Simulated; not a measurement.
KNbO3: Cu on a K site

All numbers below come from an electronic-structure code, DFT PBE, scalar-relativistic, plane waves, PAW. (420 eV cutoff, 2×2×2 k-mesh, Gaussian smearing of 0.01 eV, collinear spin)

Host crystal, relaxed:

```cif
data_structure
_symmetry_space_group_name_H-M 'P 1'
_symmetry_Int_Tables_number 1
_cell_length_a 3.9931
_cell_length_b 3.9931
_cell_length_c 4.2206
_cell_angle_alpha 90.000
_cell_angle_beta 90.000
_cell_angle_gamma 90.000
_cell_volume 67.30
loop_
_atom_site_label
_atom_site_type_symbol
_atom_site_fract_x
_atom_site_fract_y
_atom_site_fract_z
_atom_site_occupancy
K1 K 0.50000 0.50000 0.50650 1
Nb1 Nb 0.00000 0.00000 0.02429 1
O1 O 0.50000 0.00000 0.97260 1
O2 O 0.00000 0.50000 0.97260 1
O3 O 0.00000 0.00000 0.45881 1
```

Supercell of 40 atoms, rows in host cell vectors: 0 0 -2; 2 0 -1; 0 -2 -1. Atoms relax at the host's cell, keeping the symmetry that the supercell leaves at the site. The cell is small, so energies carry finite-size errors of tenths of an eV. The host's Kohn–Sham gap is 1.59 eV. Atoms are taken from and returned to the elements' standard states.

Starting moments were lost in some runs.

Defect: Cu on a K site at (0.500, 0.500, 0.507) of the host cell.

Problem. What is the formation energy of the neutral defect?

Solution. 3.85 eV.

Problem. Does the neutral defect carry a moment, and how do its surroundings relax?

Solution. It changes the cell's moment by 0.25 μB (a fraction, from partly filled bands). The nearest neighbours before are 4 O at 2.80 Å, 4 O at 2.83 Å; after relaxation the atoms near the site are 4 O at 2.13 Å, 4 Nb at 3.04 Å; the largest move is 1.18 Å.

Time and hardware: 6 of the runs behind this took 4.4 s to 3.4 min of wall time each (median 5.1 s), on 1 to 4 threads of Intel Xeon 6975P-C (Granite Rapids), where recorded. Of these: PBE single point, 4.4 s on 4 threads; PBE relaxation, 3.4 min on 4 threads. The times give a sense of scale, and aren't a controlled comparison. Some machines were shared, and the program was a development build.
